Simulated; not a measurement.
NbN, DFT, PBE, all-electron PAW with datasets made for the crystal, scalar-relativistic, run on 1 thread of Arm Neoverse V2 on a shared host.

The geometry is COD entry 1539168, unchecked; take it as a test cell. The listed cell was then made from it by scaling, straining or moving an atom.

Command: `dft run input.yaml --threads 1 --pin off --max-ram 4096MiB --backend cpu --events-out ev --progress --plain --runs-dir out`

```yaml
crystal:
  lattice:
    - [2.9966711489, 0.0, 0.0]
    - [-1.4983355745, 2.5951933417, 0.0]
    - [0.0, 0.0, 5.538]
  atoms:
    - { symbol: Nb, position: [0.3333333333, 0.6666666667, 0.25] }
    - { symbol: Nb, position: [0.6666666667, 0.3333333333, 0.75] }
    - { symbol: "N", position: [0.0, 0.0, 0.0] }
    - { symbol: "N", position: [0.0, 0.0, 0.5] }
kpoints:
  mp_grid: { grid: [14, 14, 7] }
scf:
  occupations: { method: fermi_dirac, width: 0.05 }
hamiltonian:
  xc: pbe
  pseudopotentials: { kind: all_electron, datasets: crystal }
output:
  forces: true
  stress: true
  eigenvalues: true
  efg: { contact_densities: true }
```

(1) How large is the problem that the program sets up?

(2) About how long does it take, and how much memory does it use?

(3) And the same cell and mesh by PAW with the default files, asked for forces, stress, eigenvalues, efg, write_density, write_potential, elf, on the same hardware?

Results:

(1) 96 irreducible k-points, 647 plane waves at Γ, 29 bands.

(2) 23 s of wall time for 9 SCF iterations, with a peak of 0.76 GiB. Times on shared machines scatter by tens of per cent.

(3) 6.2 s, peak memory 0.4 GiB.
